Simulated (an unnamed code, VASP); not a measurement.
**TaS2 in VASP and in the unnamed code**

INCAR

```
ALGO = Fast ; EDIFF = 1E-7
ENCUT = 520 ; GGA = PE
ISIF = 2 ; ISMEAR = 0
LASPH = T ; LCHARG = F
LREAL = F ; LWAVE = F
NBANDS = 18 ; NELM = 60
PREC = Accurate ; SIGMA = 0.011
```

File KPOINTS:

```
k-points
0
Gamma
  9 9 5
```

Contents of POSCAR:

```
TaS2
1.0
    3.3500000000      0.0000000000      0.0000000000
   -1.6750000000      2.9011851027      0.0000000000
    0.0000000000      0.0000000000      5.8600000000
Ta S
1 2
Direct
    0.0000000000      0.0000000000      0.0000000000
    0.6666666667      0.3333333333      0.7500000000
    0.3333333333      0.6666666667      0.2500000000
```

Contents of input.yaml:

```yaml
crystal:
  lattice:
    - [3.35, 0.0, 0.0]
    - [-1.675, 2.9011851027, 0.0]
    - [0.0, 0.0, 5.86]
  atoms:
    - { symbol: Ta, position: [0.0, 0.0, 0.0] }
    - { symbol: S, position: [0.6666666667, 0.3333333333, 0.75] }
    - { symbol: S, position: [0.3333333333, 0.6666666667, 0.25] }
hamiltonian:
  xc: pbe
  pseudopotentials: { kind: paw }
kpoints:
  mp_grid: { grid: [9, 9, 5] }
scf:
  occupations: { method: gaussian, width: 0.011 }
output:
  forces: true
  stress: true
  eigenvalues: true
  write_density: true
  write_potential: true
  elf: true
  volumetric_format: npy
```

Alike in both runs: task single point; functional PBE; k mesh 9 × 9 × 5; occupations gaussian, width 0.011 eV; no spin polarisation.

|  | VASP | unnamed code |
| --- | --- | --- |
| version | VASP 6.6.1 | unnamed code |
| potentials or method | VASP PAW PBE potentials, release 64 (Ta_pv, S) | unnamed-code PAW |
| plane-wave cutoff (eV) | 520 | 420 |
| valence electrons in the cell | 23 | 25 |

|  | VASP | unnamed code | unnamed code less VASP |
| --- | --- | --- | --- |
| gap on the k mesh at the Fermi level (eV) | none | none | - |
| pressure (GPa) | 9.1 | 9.1 | 0.00 |
| largest component of the traceless stress (GPa) | 3.47 | 3.38 | -0.083 |
| rms of the force components (eV/Å) | 0.598 | 0.591 | -0.0063 |

Atom by atom the forces differ by 0.006 eV/Å (rms over components). A gap of «none» marks a metal or a gap that the smearing closes. The two sets of potentials don't hold the same shells in valence.

Caveats: this functional lacks dispersion, which binds the layers, so the pressure and a relaxed spacing across them are unreliable; forces of over 1 eV/Å show positions far from the minimum, so gaps and moduli don't describe the material at rest. Spin-orbit coupling is left out, which matters for the levels of Ta.

How long it took:

|  | VASP | unnamed code |
| --- | --- | --- |
| wall time | not given | 1.4 s |
| run on | 1 core | 2 threads |
| processor | Intel Xeon Platinum 8488C (Sapphire Rapids) | Intel Xeon Platinum 8488C (Sapphire Rapids) |
| launch command | `mpirun -np 1 vasp_std > vasp.out` | `dft run input.yaml --threads 2 --pin off --max-ram 5632MiB --backend cpu --events-out ev --progress --plain --runs-dir out` |

Each run was timed once on a shared host, so it is rough. A time includes anything else that the run computed. The unnamed code was a development build.
